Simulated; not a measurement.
# CuO (P1): further runs

The runs below take CuO through single point, relaxation of cell and atoms, with PBE, PBEsol+U, BLYP+D3(BJ).

Program: an electronic-structure code. These are calculated values, not measurements. Logs are shortened: lines on timing, memory, paths and dates and some standing lists are left out, and cuts for length are marked.

### Step 1. The crystal as given

The typed cell holds 8 atoms: a = 2.900 Å, b = 5.544 Å, c = 5.643 Å, α = 113.11°, β = 101.64°, γ = 92.01°.

### Step 2. Single point, PBE

File input.yaml:

```yaml
crystal:
  lattice:
    - [2.34185, -1.7113, 0.0]
    - [-1.49182, -1.7113, -5.05787]
    - [2.34185, 5.1339, 0.0]
  atoms:
    - { symbol: Cu, position: [0.32132716, 0.95657656, 0.29054178] }
    - { symbol: Cu, position: [0.67867284, 0.04342344, 0.70945822] }
    - { symbol: Cu, position: [0.3225567, 0.52186451, 0.68364633] }
    - { symbol: Cu, position: [0.6774433, 0.47813549, 0.31635367] }
    - { symbol: O, position: [0.41767164, 0.70732048, 0.00989985] }
    - { symbol: O, position: [0.41392836, 0.79267952, 0.65850015] }
    - { symbol: O, position: [0.22493959, 0.34816805, 0.07342398] }
    - { symbol: O, position: [0.94346041, 0.15183195, 0.25817602] }
hamiltonian:
  xc: pbe
  pseudopotentials: { kind: paw }
kpoints:
  mp_grid: { grid: [9, 5, 5] }
scf:
  occupations: { method: fermi_dirac, width: 0.05 }
basis:
  ecutwfc: "250 eV"
output:
  forces: true
  stress: true
  eigenvalues: true
```

Potentials or basis: built-in PAW.

Launch:

```sh
> dft run input.yaml --threads 4 --pin off --max-ram 11264MiB --backend cpu --events-out ev --progress --plain --runs-dir out
```

What it wrote:

```text
Warning: basis.ecutwfc = 250 eV is below the records' recommended 420 eV, and the density's cutoff is lower with it unless basis.ecutrho_ratio is high enough to keep the records' density cutoff: compare with a run at a higher cutoff
Warning: RAYON_NUM_THREADS=4 ignored (pool sized by the plan → 4); use --threads N
Engine: dft, aarch64-unknown-linux-gnu
Pseudopotentials: kind: paw
Pseudopotential: Cu, paw, valence charge 19, recommended cutoff 420 eV (normal), Cu.paw
Pseudopotential: O, paw, valence charge 6, recommended cutoff 420 eV (normal), O.paw
Functional definition: PBE
  parameter kappa = 0.804
  parameter beta = 0.06672455060314922
  exchange = pbe_x(kappa = kappa, mu = beta*pi^2/3)
  correlation = pbe_c(beta = beta)
Crystal: 8 atoms, lattice volume = 81.080 Å³
Basis set: ecut = 250 eV, 733 PW (Γ), exchange–correlation on 30×60×60 points (8 copies of the dense FFT grid, shifted against one another)
Bands: 60, of which v1, the nominal top of the filled ones, is band 50 counted from 1 (49 counted from 0)
Symmetry: 1 space group operations
Space group: P1 (ITA 1), of the structure as read, at distance tolerance 4.3e-5 Å
k-points: 113 of 225 (time reversal used)
Non-local potential: Cu, projectors of the file, l = 0: 3, l = 1: 2, l = 2: 3, l = 3: 1
Non-local potential: O, projectors of the file, l = 0: 2, l = 1: 2, l = 2: 1
PAW form: soft (Blöchl's): semilocal exchange-correlation on the pseudo side does not see the compensation charge
PAW one-centre angular grid: Cu, 590 points (default); XC on 64 Gauss nodes
PAW one-centre angular grid: O, 110 points (default); XC on 64 Gauss nodes
Initial density: superposition of atomic densities (neutral atoms: chi_scale 0, normalization atom), corrected by the library's trained network
Initial wavefunctions: pseudopotential atomic-orbital guess
Functional: x = pbe(κ = 0.804, μ = 0.2195149727645171), c = pbe(β = 0.06672455060314922)
SCF iter   1: F=—  HF=-28737.218056 eV  |F-HF|=—  |Δ(HF+E_count)|=         —  Δρ=6.60e-2  dr2=1.44e0  ethr=1.77e-3  ⟨swp⟩=6.1  Hψ=22235  notcnv=0  defer=118
preconditioner: auto → LDOS  [metal: Δε(μ)=0.005 eV  Ē_g=11.172 eV  σ=0.050 eV  W_gap=0.02  n_scr=34 (ndim 8)  ℏωp=34.0 eV  f_vac=0.030  D(μ)=4.20/eV (n_scr^D=38)  β→1.0]
SCF iter   2: F=—  HF=-28741.245731 eV  |F-HF|=—  |Δ(HF+E_count)|=    4.03e0  Δρ=2.09e-1  dr2=2.05e1  ethr=1.44e-3  ⟨swp⟩=3.0  Hψ=16911  notcnv=0  defer=286  recentre
SCF iter   3: F=—  HF=-28736.215000 eV  |F-HF|=—  |Δ(HF+E_count)|=    5.03e0  Δρ=4.70e-2  dr2=1.69e0  ethr=1.44e-3  ⟨swp⟩=2.0  Hψ=14251  notcnv=0  defer=326
SCF iter   4: F=—  HF=-28736.399832 eV  |F-HF|=—  |Δ(HF+E_count)|=   1.85e-1  Δρ=7.28e-2  dr2=2.94e0  ethr=1.44e-3  ⟨swp⟩=2.0  Hψ=13488  notcnv=0  defer=298
SCF iter   5: F=—  HF=-28735.919624 eV  |F-HF|=—  |Δ(HF+E_count)|=   4.80e-1  Δρ=2.18e-2  dr2=2.44e-1  ethr=1.44e-3  ⟨swp⟩=2.1  Hψ=10850  notcnv=0  defer=298
SCF iter   6: F=—  HF=-28735.899681 eV  |F-HF|=—  |Δ(HF+E_count)|=   1.99e-2  Δρ=5.08e-3  dr2=1.79e-2  ethr=2.44e-4  ⟨swp⟩=3.0  Hψ=12147  notcnv=0  defer=299
SCF iter   7: F=—  HF=-28735.900709 eV  |F-HF|=—  |Δ(HF+E_count)|=   1.03e-3  Δρ=2.57e-3  dr2=4.49e-3  ethr=1.79e-5  ⟨swp⟩=2.2  Hψ=10327  notcnv=0  defer=299
SCF iter   8: F=—  HF=-28735.900476 eV  |F-HF|=—  |Δ(HF+E_count)|=   2.33e-4  Δρ=9.39e-4  dr2=5.96e-4  ethr=4.49e-6  ⟨swp⟩=2.5  Hψ=9845  notcnv=0  defer=299
SCF iter   9: F=—  HF=-28735.900417 eV  |F-HF|=—  |Δ(HF+E_count)|=   5.97e-5  Δρ=2.23e-4  dr2=2.76e-5  ethr=5.96e-7  ⟨swp⟩=2.5  Hψ=9768  notcnv=0  defer=299
SCF iter  10: F=—  HF=-28735.900298 eV  |F-HF|=—  |Δ(HF+E_count)|=   1.18e-4  Δρ=8.17e-5  dr2=3.47e-6  ethr=2.76e-8  ⟨swp⟩=2.0  Hψ=9884  notcnv=0  defer=299
SCF iter  11: F=—  HF=-28735.900299 eV  |F-HF|=—  |Δ(HF+E_count)|=   6.81e-7  Δρ=1.79e-5  dr2=1.99e-7  ethr=3.47e-9  ⟨swp⟩=1.5  Hψ=8204  notcnv=0  defer=299
SCF iter  12: F=-28735.900299 eV  HF=-28735.900299 eV  |F-HF|=1.40e-8  |Δ(HF+E_count)|=   3.10e-8  Δρ=6.06e-6  dr2=2.35e-8  ethr=1.00e-10  ⟨swp⟩=7.7  Hψ=19877  notcnv=0
SCF 1 converged in 12 iterations: F = -28735.900299 eV  dr2 = 2.35e-8
SCF converged after 12 iterations
Free energy (F): -28735.900299 eV
Harris-Foulkes:  -28735.900299 eV  (|F-HF|=1.40e-8)
Internal energy: -28735.858592 eV  (E = F + TS)
E sigma→0 (E₀):  -28735.879446 eV
Entropy (-TS):   -0.041707 eV (-5.213 meV/atom)
Fermi energy:    11.861635 eV
--- Per-component energies (eV) ---
  E_band       = -1815.205467
  E_kinetic    = 1945.499386
  E_local      = -20489.994447  (includes V_loc(G=0)·N_el)
  E_nonlocal   = 1894.699656
  E_hartree    = 8955.035983
  E_xc         = -657.640656
  E_vxc        = -844.420537  (∫ρ·V_xc dr)
  E_paw        = -7415.432763  (= ΣΔE_a)
  E_vpaw       = -2231.044369  (= ΣTr[D̂ρ^β])
  E_aug_tail   = -0.010893  (compensation charges beyond the density's cutoff)
  E_ewald      = -12968.014858
  E_smearing   = -0.041707  (= −TS)
  E_closure    = -0.000000  (closes the sum)
  Σ components = -28735.900299   (vs F -28735.900299, Δ=0.00e0)
--- Forces (eV/Å), atoms counted from 1 ---
  atom   1  Cu     4.00916575    -0.07125927     2.49764240
  atom   2  Cu     5.29413813    -5.29257489   -14.23878578
  atom   3  Cu     0.13624970     1.93168966     9.24108256
  atom   4  Cu     5.80674167     0.01936866    -3.34115250
  atom   5  O      2.20103439     2.04022530     0.71382524
  atom   6  O     -5.68552717     1.12116449     6.10468409
  atom   7  O     -7.31930080    -1.75212079     2.81137235
  atom   8  O     -4.44256291     2.00345808    -3.78863043
  max |Σ_I F_I| component: 6.12e-5 eV/Å
--- Stress (GPa, compression-positive) ---
       51.187948       4.263399      -3.441841
        4.263398      41.950296      18.749845
       -3.441839      18.749843      84.373458
  P = ⅓ Tr σ = 59.1706 GPa (591.706 kbar)
--- Band table (eV; the first three rows and the last of 113) ---
  k-point 0: bands = ["-102.2920", "-102.0065", "-101.6538", "-101.6151", "-59.8665", "-59.7369", "-59.6744", "-59.4647", "-59.3636", "-59.3388", "-59.3228", "-59.0523", "-58.9282", "-58.8583", "-58.7383", "-58.6536", "-9.1576", "-8.4622", "-6.9726", "-6.5151", "3.1057", "4.0743", "4.3816", "5.0698", "5.4507", "5.5719", "5.7060", "6.1439", "6.9431", "7.0979", "7.4772", "7.7241", "7.8437", "8.1316", "8.1757", "8.2347", "8.7430", "8.8932", "8.9265", "9.1658", "9.2497", "9.3970", "9.6235", "10.0525", "10.3976", "10.9940", "11.2587", "11.4382", "11.5513", "11.8646", "12.1098", "12.1911", "12.4568", "16.2418", "16.6801", "18.8817", "20.2916", "21.4946", "21.7630", "25.0231"]
  k-point 1: bands = ["-102.2841", "-101.9988", "-101.6463", "-101.6071", "-59.8593", "-59.7289", "-59.6744", "-59.4542", "-59.3561", "-59.3289", "-59.3148", "-59.0415", "-58.9248", "-58.8508", "-58.7377", "-58.6540", "-9.1150", "-8.4969", "-6.9903", "-6.5114", "3.1471", "4.0985", "4.4137", "5.0546", "5.2968", "5.6766", "5.8426", "6.2011", "6.9768", "7.1153", "7.4792", "7.6543", "7.9707", "8.0546", "8.1959", "8.3399", "8.7780", "8.8736", "8.9461", "9.1466", "9.2207", "9.4472", "9.5952", "9.9416", "10.3407", "11.0208", "11.1313", "11.4124", "11.5637", "11.7960", "12.0500", "12.4547", "12.7875", "16.0781", "16.6437", "18.7594", "20.4289", "21.2190", "22.5437", "24.5201"]
  k-point 2: bands = ["-102.2940", "-102.0091", "-101.6560", "-101.6168", "-59.8703", "-59.7373", "-59.6771", "-59.4668", "-59.3582", "-59.3341", "-59.3199", "-59.0497", "-58.9332", "-58.8537", "-58.7415", "-58.6574", "-9.0390", "-8.5694", "-7.0215", "-6.5105", "3.1674", "4.1543", "4.4043", "4.7817", "5.3833", "5.7850", "5.8780", "6.1925", "7.0632", "7.2227", "7.4718", "7.6104", "7.8328", "8.1358", "8.1961", "8.3899", "8.7463", "8.8241", "8.9085", "9.0204", "9.1836", "9.3806", "9.5759", "9.7750", "10.3147", "10.9232", "11.0728", "11.3523", "11.5337", "11.5838", "12.1044", "12.6277", "13.4256", "15.4621", "16.6544", "18.5757", "20.5989", "21.4431", "23.0818", "24.2643"]
  k-point 112: bands = ["-102.2777", "-101.9921", "-101.6402", "-101.5997", "-59.8694", "-59.7216", "-59.6781", "-59.4612", "-59.3613", "-59.3172", "-59.2956", "-59.0445", "-58.9345", "-58.8426", "-58.7378", "-58.6543", "-8.7156", "-7.9188", "-6.9551", "-6.2905", "3.1743", "4.1816", "4.4902", "4.6498", "4.8200", "5.2961", "5.7350", "6.5122", "6.7525", "7.0695", "7.1710", "7.7985", "8.0328", "8.1529", "8.3638", "8.5696", "8.8604", "8.9673", "9.1080", "9.1913", "9.3402", "9.4557", "9.7025", "9.8992", "10.1799", "10.4927", "10.7398", "10.9835", "11.3292", "11.7502", "12.0948", "12.4574", "14.3943", "16.0036", "16.9647", "18.0730", "19.8363", "20.0736", "21.5848", "22.6474"]
```

Run time: 11 s. Hardware: 4 threads of Arm Neoverse V2, shared host; peak memory 0.46 GiB.

What came out:

```
Free energy            : -28735.9003 eV
Pressure               : 59.2 GPa
Largest force          : 16.087 eV/Å
Band gap on the k mesh : none (metal or under the smearing width)
```

Forces in eV/Å, atoms in the order of the input:
```
Cu    4.009  -0.071   2.498
Cu    5.294  -5.293 -14.239
Cu    0.136   1.932   9.241
Cu    5.807   0.019  -3.341
O     2.201   2.040   0.714
O    -5.686   1.121   6.105
O    -7.319  -1.752   2.811
O    -4.443   2.003  -3.789
```

Levels at points of the mesh, in eV from the Fermi level:
| k point | band 48 | band 49 | band 50 | band 51 | band 52 | band 53 |
| --- | --- | --- | --- | --- | --- | --- |
| (0.00, 0.00, 0.00) | -0.42 | -0.31 | 0.00 | 0.25 | 0.33 | 0.60 |

Caveat: the pressure on the cell as given is tens of GPa; the pressure holds a Pulay correction of +196.0 GPa for the finite cutoff; the run has no spin polarisation; semilocal functionals often make such compounds metallic where correlation or magnetic order opens a gap, which also shifts bond lengths; forces of over 1 eV/Å show positions far from the minimum, so gaps and moduli don't describe the material at rest; the cutoff lies under the one recommended for these potentials.

### Step 3. Single point, PBE

input.yaml, as its differences from that of step 2:

```diff
@@ -18,7 +18,5 @@
 kpoints:
-  mp_grid: { grid: [9, 5, 5] }
+  mp_grid: { grid: [13, 7, 7] }
 scf:
   occupations: { method: fermi_dirac, width: 0.05 }
-basis:
-  ecutwfc: "250 eV"
 output:
```

Potentials or basis: built-in PAW.

Launch:

```sh
> dft run input.yaml --threads 4 --pin off --max-ram 11264MiB --backend cpu --events-out ev --progress --plain --runs-dir out
```

What it wrote:

```text
Warning: RAYON_NUM_THREADS=4 ignored (pool sized by the plan → 4); use --threads N
[... 9 set-up lines as earlier in the session ...]
Crystal: 8 atoms, lattice volume = 81.080 Å³
Basis set: ecut = 420 eV, 1587 PW (Γ), exchange–correlation on 40×80×80 points (8 copies of the dense FFT grid, shifted against one another)
Bands: 60, of which v1, the nominal top of the filled ones, is band 50 counted from 1 (49 counted from 0)
[... 2 set-up lines as earlier in the session ...]
k-points: 319 of 637 (time reversal used)
[... 8 set-up lines as earlier in the session ...]
SCF iter   1: F=—  HF=-28753.480168 eV  |F-HF|=—  |Δ(HF+E_count)|=         —  Δρ=1.95e-2  dr2=2.18e-1  ethr=1.77e-3  ⟨swp⟩=5.9  Hψ=71328  notcnv=0  defer=20
preconditioner: auto → LDOS  [metal: Δε(μ)=0.007 eV  Ē_g=11.105 eV  σ=0.050 eV  W_gap=0.04  n_scr=34 (ndim 8)  ℏωp=34.0 eV  f_vac=0.027  D(μ)=4.48/eV (n_scr^D=40)  β→1.0]
SCF iter   2: F=—  HF=-28753.455005 eV  |F-HF|=—  |Δ(HF+E_count)|=   2.52e-2  Δρ=1.01e-2  dr2=5.09e-2  ethr=2.18e-4  ⟨swp⟩=2.0  Hψ=34387  notcnv=0  defer=817
SCF iter   3: F=—  HF=-28753.450444 eV  |F-HF|=—  |Δ(HF+E_count)|=   4.56e-3  Δρ=1.01e-2  dr2=5.65e-2  ethr=5.09e-5  ⟨swp⟩=2.0  Hψ=36327  notcnv=0  defer=817
SCF iter   4: F=—  HF=-28753.444091 eV  |F-HF|=—  |Δ(HF+E_count)|=   6.35e-3  Δρ=5.60e-3  dr2=1.80e-2  ethr=5.09e-5  ⟨swp⟩=1.7  Hψ=18627  notcnv=0  defer=817
SCF iter   5: F=—  HF=-28753.441694 eV  |F-HF|=—  |Δ(HF+E_count)|=   2.40e-3  Δρ=1.71e-3  dr2=1.69e-3  ethr=1.80e-5  ⟨swp⟩=1.1  Hψ=18368  notcnv=0  defer=817
SCF iter   6: F=—  HF=-28753.441488 eV  |F-HF|=—  |Δ(HF+E_count)|=   2.05e-4  Δρ=5.85e-4  dr2=2.40e-4  ethr=1.69e-6  ⟨swp⟩=2.2  Hψ=24751  notcnv=0  defer=817
SCF iter   7: F=—  HF=-28753.441470 eV  |F-HF|=—  |Δ(HF+E_count)|=   1.88e-5  Δρ=1.76e-4  dr2=2.27e-5  ethr=2.40e-7  ⟨swp⟩=1.0  Hψ=18330  notcnv=0  defer=817
SCF iter   8: F=—  HF=-28753.441483 eV  |F-HF|=—  |Δ(HF+E_count)|=   1.35e-5  Δρ=7.65e-5  dr2=3.45e-6  ethr=2.27e-8  ⟨swp⟩=2.5  Hψ=27670  notcnv=0  defer=817
SCF iter   9: F=—  HF=-28753.441483 eV  |F-HF|=—  |Δ(HF+E_count)|=   2.09e-7  Δρ=4.00e-5  dr2=9.91e-7  ethr=3.45e-9  ⟨swp⟩=2.5  Hψ=29808  notcnv=0  defer=817
SCF iter  10: F=—  HF=-28753.441483 eV  |F-HF|=—  |Δ(HF+E_count)|=   5.39e-8  Δρ=2.10e-5  dr2=3.17e-7  ethr=9.91e-10  ⟨swp⟩=1.1  Hψ=18533  notcnv=0  defer=817
SCF iter  11: F=-28753.441483 eV  HF=-28753.441483 eV  |F-HF|=2.30e-8  |Δ(HF+E_count)|=   1.49e-8  Δρ=6.33e-6  dr2=2.51e-8  ethr=1.00e-10  ⟨swp⟩=6.9  Hψ=65478  notcnv=0
SCF 1 converged in 11 iterations: F = -28753.441483 eV  dr2 = 2.51e-8
SCF converged after 11 iterations
Free energy (F): -28753.441483 eV
Harris-Foulkes:  -28753.441483 eV  (|F-HF|=2.30e-8)
Internal energy: -28753.399103 eV  (E = F + TS)
E sigma→0 (E₀):  -28753.420293 eV
Entropy (-TS):   -0.042380 eV (-5.297 meV/atom)
Fermi energy:    12.150970 eV
--- Per-component energies (eV) ---
  E_band       = -1763.664100
  E_kinetic    = 1902.983179
  E_local      = -20382.668026  (includes V_loc(G=0)·N_el)
  E_nonlocal   = 1758.281377
  E_hartree    = 8860.624634
  E_xc         = -652.543180
  E_vxc        = -838.019701  (∫ρ·V_xc dr)
  E_paw        = -7272.073087  (= ΣΔE_a)
  E_vpaw       = -1925.481634  (= ΣTr[D̂ρ^β])
  E_aug_tail   = 0.010858  (compensation charges beyond the density's cutoff)
  E_ewald      = -12968.014858
  E_smearing   = -0.042380  (= −TS)
  E_closure    = 0.000000  (closes the sum)
  Σ components = -28753.441483   (vs F -28753.441483, Δ=0.00e0)
--- Forces (eV/Å), atoms counted from 1 ---
  atom   1  Cu     3.45009307    -0.61319304     2.65235739
  atom   2  Cu     5.35911631    -5.33101542   -14.43001045
  atom   3  Cu     0.50331428     2.30665227     8.41889996
  atom   4  Cu     5.11702810    -0.10949702    -2.95848089
  atom   5  O      1.98899966     2.06500274     0.72470183
  atom   6  O     -5.70201292     1.53328839     6.47093393
  atom   7  O     -6.85492771    -1.70388304     2.56910328
  atom   8  O     -3.86157032     1.85265644    -3.44753143
  max |Σ_I F_I| component: 4.05e-5 eV/Å
--- Stress (GPa, compression-positive) ---
       47.628028       3.004676      -2.497637
        3.004676      40.327387      21.428072
       -2.497639      21.428070      79.450863
  P = ⅓ Tr σ = 55.8021 GPa (558.021 kbar)
--- Band table (eV; the first three rows and the last of 319) ---
  k-point 0: bands = ["-101.3853", "-101.1328", "-100.8144", "-100.7789", "-59.0070", "-58.8494", "-58.8304", "-58.6993", "-58.5463", "-58.4845", "-58.4500", "-58.2174", "-58.1206", "-58.0421", "-57.9357", "-57.8211", "-8.7419", "-7.9980", "-6.4113", "-5.9695", "3.1744", "4.2515", "4.5774", "5.3553", "5.7082", "5.8225", "5.9602", "6.4348", "7.2525", "7.4219", "7.8687", "8.1832", "8.2653", "8.5794", "8.5994", "8.7034", "9.2078", "9.3496", "9.3801", "9.6371", "9.7672", "9.8512", "10.0374", "10.4433", "10.7361", "11.3658", "11.5591", "11.7481", "11.8613", "12.1539", "12.3631", "12.5034", "12.7829", "16.3126", "16.7363", "18.9378", "20.3626", "21.5540", "21.8490", "24.9683"]
  k-point 1: bands = ["-101.3853", "-101.1328", "-100.8144", "-100.7789", "-59.0070", "-58.8494", "-58.8304", "-58.6993", "-58.5463", "-58.4845", "-58.4500", "-58.2174", "-58.1206", "-58.0421", "-57.9357", "-57.8211", "-8.7202", "-8.0171", "-6.4231", "-5.9680", "3.1888", "4.2577", "4.5971", "5.3700", "5.5585", "5.8667", "6.0508", "6.4451", "7.2635", "7.4393", "7.8746", "8.0812", "8.3735", "8.4679", "8.6784", "8.7431", "9.2175", "9.3287", "9.3917", "9.6119", "9.7456", "9.8679", "9.9979", "10.3793", "10.7064", "11.3792", "11.4864", "11.7337", "11.8642", "12.1490", "12.3570", "12.6015", "12.8856", "16.2467", "16.7128", "18.8825", "20.4081", "21.3304", "22.3217", "24.6583"]
  k-point 2: bands = ["-101.3853", "-101.1328", "-100.8144", "-100.7789", "-59.0070", "-58.8493", "-58.8304", "-58.6993", "-58.5463", "-58.4845", "-58.4500", "-58.2174", "-58.1206", "-58.0422", "-57.9357", "-57.8211", "-8.6660", "-8.0656", "-6.4490", "-5.9653", "3.2201", "4.3011", "4.6355", "5.1816", "5.5574", "5.9904", "6.0974", "6.4671", "7.3202", "7.4746", "7.8755", "8.0094", "8.2840", "8.5760", "8.6495", "8.8340", "9.2228", "9.2903", "9.3775", "9.5518", "9.7088", "9.8422", "9.9762", "10.2657", "10.6936", "11.3362", "11.4409", "11.6937", "11.8797", "11.9851", "12.3744", "12.8308", "13.2132", "15.9298", "16.7225", "18.7549", "20.5748", "21.2829", "22.9391", "24.2776"]
  k-point 318: bands = ["-101.3846", "-101.1321", "-100.8137", "-100.7783", "-59.0061", "-58.8479", "-58.8359", "-58.7009", "-58.5543", "-58.4834", "-58.4583", "-58.2233", "-58.1196", "-58.0420", "-57.9425", "-57.8295", "-8.2780", "-7.4075", "-6.4282", "-5.6893", "3.2734", "4.2994", "4.7074", "4.8384", "5.0272", "5.5013", "5.9494", "6.6990", "7.0684", "7.3902", "7.5282", "8.1964", "8.4885", "8.5528", "8.7502", "8.8835", "9.2933", "9.4542", "9.6493", "9.7212", "9.8141", "9.9352", "10.1867", "10.2860", "10.5641", "10.8198", "11.1825", "11.3443", "11.6231", "11.9433", "12.2724", "12.8117", "14.6150", "15.9472", "16.9447", "17.9626", "19.5896", "20.1463", "21.6259", "22.7986"]
```

It took 47 s on 4 threads of Arm Neoverse V2, shared host; peak memory 1.2 GiB.

Results:

- Free energy: -28753.4415 eV
- Pressure: 55.8 GPa
- Largest force: 16.290 eV/Å
- Band gap on the k mesh: none (metal or under the smearing width)

Forces on the atoms (eV/Å):
```
Cu    3.450  -0.613   2.652
Cu    5.359  -5.331 -14.430
Cu    0.503   2.307   8.419
Cu    5.117  -0.109  -2.958
O     1.989   2.065   0.725
O    -5.702   1.533   6.471
O    -6.855  -1.704   2.569
O    -3.862   1.853  -3.448
```

Levels at points of the mesh, in eV from the Fermi level:
```csv
k point,band 47,band 48,band 49,band 50,band 51,band 52,band 53,band 54
"(0.00, 0.00, 0.00)",-0.59,-0.40,-0.29,0.00,0.21,0.35,0.63,4.16
```

Caveat: the pressure on the cell as given is tens of GPa; the pressure holds a Pulay correction of +0.7 GPa for the finite cutoff; the run has no spin polarisation; semilocal functionals often make such compounds metallic where correlation or magnetic order opens a gap, which also shifts bond lengths; forces of over 1 eV/Å show positions far from the minimum, so gaps and moduli don't describe the material at rest.

(Continued in part 2 of 3.)
